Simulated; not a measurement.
**CaCl$_{2}$: how the free axis answers a strain**

CaCl$_{2}$, Pnnm, a = 6.251 Å, b = 6.490 Å, c = 4.153 Å. The program: r2SCAN, PAW, 500 eV, Γ-centred 4×4×6 mesh on 6 atoms, Gaussian smearing 0.02 eV; no spin polarisation. Series: uniaxial strain along c, with a, b and atoms relaxed; x is the strain in per cent. y is the change of a in per cent of 6.251 Å.

| x (%) | y (%) |
| --- | --- |
| -3.0 | 0.44 |
| -2.0 | 0.28 |
| -1.0 | 0.13 |
| 0.0 | 0.00 |
| 1.0 | -0.19 |
| 2.0 | -0.30 |
| 3.0 | ? |

Fit y = c1 x + c2 x² to the other rows, say what c1 measures, and predict the missing y.

Least squares on the rows shown. y = −0.1503 x − 0.002074 x². So −c1 = 0.150 is Poisson's ratio for this pair of axes. Along b the same runs (not shown) give 0.40. At x = 3.0 the fit asked for gives -0.47 %. The run gave -0.43 %, so the fit is 0.04 % too low, within twice the rms miss on the fitted rows (0.02 %).

Run times: 14 of the runs behind this (inputs of 6 atoms) took 23 s to 2.8 min of wall time each (median 92 s), on one thread of Arm Neoverse V2. The hosts were shared, and the program was a development build.
